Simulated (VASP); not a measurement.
The system is Mg3Sb2.

```
Sb Mg
1.0
     4.58200    0.00000    0.00000
    -2.29100    3.96813    0.00000
     0.00000    0.00000    7.24400
Sb Mg
2 3
Cartesian
  2.2910 1.3227 5.5417
  0.0000 2.6454 1.7023
  0.0000 0.0000 0.0000
  2.2910 1.3227 2.6803
  0.0000 2.6454 4.5637
```

| Item | Value |
| --- | --- |
| Program | VASP 6.6.1 |
| Task | relaxation of cell and atoms |
| Functional | PBEsol |
| Dispersion | D3 |
| Potentials or basis | VASP PAW PBE potentials, release 64 (Sb, Mg) |
| Cutoff | 600 eV |
| k mesh | 7 × 7 × 4 |
| Occupations | fermi-dirac, width 0.05 eV |
| Spin | no spin polarisation |

At the start: pressure -1.4 GPa; volume 26.34 Å³/atom.

Question: Where does the relaxation end?

Answer: Over 7 steps the energy falls by 13.4 meV/atom and the volume is 25.22 Å³/atom (-4.3 %); space group P-3m1 (No. 164, to 0.05 Å).

The path:
```tsv
step	energy change (eV)	largest force (eV/Å)	pressure (GPa)	volume (Å³)
1	0.0000	0.4442	-1.45	131.71
2	-0.0426	0.3852	-0.01	127.22
3	-0.0458	0.3632	0.56	125.67
4	-0.0607	0.1747	0.22	126.06
5	-0.0652	0.0382	-0.07	126.42
6	-0.0668	0.0143	-0.02	126.19
7	-0.0670	0.0046	0.01	126.09
```

Final structure:
```xyz
5
Lattice="4.5189 0.0000 0.0000 -2.2595 3.9135 0.0000 0.0000 0.0000 7.1300" Properties=species:S:1:pos:R:3 pbc="T T T"
Sb    2.2595    1.3045    5.5361
Sb    0.0000    2.6090    1.5938
Mg    0.0000    0.0000    0.0000
Mg    2.2595    1.3045    2.6190
Mg    0.0000    2.6090    4.5110
```

Caveat: the PAW data sets were made with another functional, which shifts forces and pressure a little.

Timing: the PBEsol+D3 cell relaxation behind this (5 atoms in its input) took 2.5 min (wall time) on one MPI rank of AMD EPYC 9R45 (Zen 5). Command: `mpirun -np 1 vasp_std > vasp.out`. The host was shared, so the time is rough.
